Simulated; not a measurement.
LaSi3Rh:

```
CELL_PARAMETERS angstrom
-2.13487 2.13487 4.93463
2.13487 -2.13487 4.93463
2.13487 2.13487 -4.93463
ATOMIC_POSITIONS crystal
La 0.99950 0.99950 0.00000
Rh 0.65453 0.65453 0.00000
Si 0.76202 0.26202 0.50000
Si 0.26202 0.76202 0.50000
Si 0.41193 0.41193 0.00000
```

The cell is a database's computed one.

Program: an electronic-structure code. Alike in all runs: potentials or basis built-in PAW; cell as given; smearing fermi-dirac 0.05 eV.

Problem. Order these runs on this cell by their pressure, lowest first.
A. level r2SCAN; spin SOC, no magnetisation; k mesh 7 × 7 × 7; cutoff (eV) 500; points for each segment of the path 14
B. level BLYP; spin off; k mesh 9 × 9 × 9; cutoff (eV) 420; points for each segment of the path 14
C. level LDA; spin off; k mesh 9 × 9 × 9; cutoff (eV) 420; points for each segment of the path 14
D. level PBEsol+U; spin off; U La f U = 4 eV, Rh d U = 4 eV; k mesh 9 × 9 × 9; cutoff (eV) 420; hubbard projectors ortho-atomic (the default); double counting fll (the default)

Solution. C (-5.1 GPa), D (-2.2 GPa), A (0.1 GPa), B (7.6 GPa).

Caveats: the PAW data sets come from PBE, with cores solved anew for the run's functional, which leaves a small shift of forces and pressure; the magnetic or orbital state may not be the lowest (some runs); U without spin polarisation on a metal has little footing (some runs); the U is typed as a test and isn't derived for this compound (some runs); the density of states is complete only up to the lowest level of the last band computed (some runs); the potentials were made for another functional, which shifts forces and pressure (some runs).

Not every run made on this cell is shown here.

Run times: 4 timed runs behind this (inputs of 5 atoms) took 8.2 s to 3.1 min of wall time each, on 1 to 2 threads of various AMD EPYC and Intel Xeon processors. Among them: BLYP band structure, 8.2 s on 2 threads; LDA band structure, 17 s on 2 threads; r2SCAN band structure with spin-orbit coupling, 3.1 min on 2 threads. This isn't a like-for-like benchmark. The hosts were shared, so the times are rough. The program was a development build.
